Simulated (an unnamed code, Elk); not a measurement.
# Density of states of HgPd

```yaml
crystal:
  lattice:
    - [3.06139, 0.00000, 0.00000]
    - [0.00000, 3.06139, 0.00000]
    - [0.00000, 0.00000, 3.77477]
  atoms:
    - { symbol: Hg, position: [0.00000, 0.00000, 0.00000] }
    - { symbol: Pd, position: [0.50000, 0.50000, 0.50000] }
```

The conventional cell has a = 3.061 Å, b = 3.061 Å, c = 3.775 Å, α = 90.00°, β = 90.00°, γ = 90.00°. Around Hg (atom 1) lie 8 Pd at 2.87 Å and 4 Hg at 3.06 Å. Around Pd (atom 2) lie 8 Hg at 2.87 Å and 4 Pd at 3.06 Å.

The cell is the one relaxed in the Materials Project (mp-2685), not relaxed further here; entries there can be hypothetical.

Spin polarisation is left out, and whether a magnetic state lies lower isn't shown here.

No spin–orbit coupling, which matters for the heavy atoms here.

Theory: DFT, PBE, all-electron APW+lo, Dirac cores, scalar-relativistic bands (Elk 11.2.3 with local patches).

The runs use a Γ-centred 9×9×8 k mesh, Fermi–Dirac smearing of 0.0272 eV, R·Kmax = 8 on the mean sphere radius, lmax = 10, no spin polarisation; the unnamed code's LAPW agrees with Elk's plain run of this crystal in finding no gap (where the two part, Elk's levels and gaps are left out).

States per eV and cell, averaged over 0.6 eV, from -9.6 to 6.4 eV, with energies (bin centres) from the Fermi level; empty bins are left out. The partial columns, the largest 3 alone, are parts inside the muffin-tin spheres by angular momentum, or the part between the spheres (interstitial), summed over atoms of an element.

```json
{"E (eV)": "-9.4", "total": "0.04", "Hg d": "0.00", "Pd d": "0.00", "interstitial": "0.02"}
{"E (eV)": "-8.8", "total": "0.33", "Hg d": "0.11", "Pd d": "0.00", "interstitial": "0.11"}
{"E (eV)": "-8.2", "total": "3.28", "Hg d": "2.36", "Pd d": "0.09", "interstitial": "0.52"}
{"E (eV)": "-7.6", "total": "6.28", "Hg d": "5.06", "Pd d": "0.21", "interstitial": "0.74"}
{"E (eV)": "-7.1", "total": "5.89", "Hg d": "5.07", "Pd d": "0.18", "interstitial": "0.48"}
{"E (eV)": "-6.5", "total": "2.34", "Hg d": "1.88", "Pd d": "0.06", "interstitial": "0.22"}
{"E (eV)": "-5.9", "total": "0.76", "Hg d": "0.33", "Pd d": "0.06", "interstitial": "0.17"}
{"E (eV)": "-5.3", "total": "0.54", "Hg d": "0.12", "Pd d": "0.10", "interstitial": "0.15"}
{"E (eV)": "-4.8", "total": "0.79", "Hg d": "0.18", "Pd d": "0.20", "interstitial": "0.20"}
{"E (eV)": "-4.2", "total": "0.66", "Hg d": "0.11", "Pd d": "0.25", "interstitial": "0.15"}
{"E (eV)": "-3.6", "total": "1.79", "Hg d": "0.11", "Pd d": "1.14", "interstitial": "0.36"}
{"E (eV)": "-3.0", "total": "4.11", "Hg d": "0.23", "Pd d": "2.93", "interstitial": "0.67"}
{"E (eV)": "-2.4", "total": "3.95", "Hg d": "0.20", "Pd d": "3.05", "interstitial": "0.50"}
{"E (eV)": "-1.9", "total": "4.52", "Hg d": "0.21", "Pd d": "3.82", "interstitial": "0.37"}
{"E (eV)": "-1.3", "total": "1.86", "Hg d": "0.09", "Pd d": "1.47", "interstitial": "0.18"}
{"E (eV)": "-0.7", "total": "0.60", "Hg d": "0.04", "Pd d": "0.34", "interstitial": "0.12"}
{"E (eV)": "-0.1", "total": "0.54", "Hg d": "0.03", "Pd d": "0.24", "interstitial": "0.13"}
{"E (eV)": "0.5", "total": "0.75", "Hg d": "0.03", "Pd d": "0.31", "interstitial": "0.18"}
{"E (eV)": "1.0", "total": "0.71", "Hg d": "0.03", "Pd d": "0.24", "interstitial": "0.19"}
{"E (eV)": "1.6", "total": "0.56", "Hg d": "0.03", "Pd d": "0.15", "interstitial": "0.17"}
{"E (eV)": "2.2", "total": "0.58", "Hg d": "0.03", "Pd d": "0.14", "interstitial": "0.18"}
{"E (eV)": "2.8", "total": "0.58", "Hg d": "0.03", "Pd d": "0.11", "interstitial": "0.18"}
{"E (eV)": "3.3", "total": "0.62", "Hg d": "0.03", "Pd d": "0.11", "interstitial": "0.19"}
{"E (eV)": "3.9", "total": "0.65", "Hg d": "0.04", "Pd d": "0.10", "interstitial": "0.21"}
{"E (eV)": "4.5", "total": "0.63", "Hg d": "0.04", "Pd d": "0.08", "interstitial": "0.21"}
{"E (eV)": "5.1", "total": "0.64", "Hg d": "0.04", "Pd d": "0.07", "interstitial": "0.22"}
{"E (eV)": "5.7", "total": "0.64", "Hg d": "0.04", "Pd d": "0.07", "interstitial": "0.23"}
{"E (eV)": "6.2", "total": "0.64", "Hg d": "0.05", "Pd d": "0.07", "interstitial": "0.24"}
```

Q: Which of the resolved shells contributes most within 0.3 eV of the Fermi level?

A: Pd d, with 44 % of all states there; Hg p follows with 10 %.

Q: Where is the centre of the filled Hg d states between -15 eV and the top of the filled states?

A: -7.02 eV from the Fermi level.

Wall time with 2 atoms in the input: unnamed code, 1.8 min, on one thread (processor not recorded). Time covers all that its run computed. The unnamed code was a development build.
